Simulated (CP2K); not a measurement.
MnO:

```
Mn O
1.0
     3.14508    0.00000    0.00000
     1.57254    2.72372    0.00000
     1.57254    0.90791    2.56795
Mn O
1 1
Direct
  0.00000 0.00000 0.00000
  0.50000 0.50000 0.50000
```

The cell is a database's computed one.

Program: CP2K 2026.2. Alike in all runs: task band structure; spin collinear, ferromagnetic start; cell as given; k mesh 10 × 10 × 10.

Task: Order these runs on this cell by their pressure, lowest first.
A. level PBEsol; potentials or basis GTH_POTENTIALS Mn GTH-PBE-q15; POTENTIAL_UZH O GTH-PBE-q6; TZVP-MOLOPT-SR-GTH, TZVP-MOLOPT-PBE-GTH basis; smearing fermi-dirac 0.1 eV; NGRIDS 5; points a segment of the path (NPOINTS) 8; CUTOFF of the grids 600 Ry
B. level r2SCAN; potentials or basis POTENTIAL_UZH Mn GTH-SCAN-q15, O GTH-SCAN-q6; TZVP-MOLOPT-SR-GTH, TZVP-MOLOPT-SCAN-GTH basis; smearing fermi-dirac 0.1 eV; NGRIDS 4; points a segment of the path (NPOINTS) 8; CUTOFF of the grids 850 Ry
C. level LDA; potentials or basis GTH_POTENTIALS Mn GTH-PADE-q15, O GTH-PADE-q6; TZVP-MOLOPT-SR-GTH, TZVP-MOLOPT-PBE-GTH basis; smearing fermi-dirac 0.01 eV; NGRIDS 4; points a segment of the path (NPOINTS) 10; CUTOFF of the grids 600 Ry

Result: C (-14.6 GPa), A (-5.2 GPa), B (0.6 GPa).

Caveats: the basis of atomic orbitals isn't converged, which shifts pressures, moduli and gaps; a cell with one magnetic atom can't hold antiferromagnetic order, which such compounds often take; the potentials were made for another functional, which shifts forces and pressure (some runs).

Wall times with 2 atoms in the input: LDA band structure, 96 s; PBEsol band structure, 2.2 min; r2SCAN band structure, 3.7 min. They ran on one thread of Arm Neoverse V1. Launch command: `OMP_NUM_THREADS=1 cp2k.psmp -i mno_bands.inp -o mno_bands.out`. The times give a sense of scale, and aren't a controlled comparison. The hosts were shared with other jobs, which can slow a run.
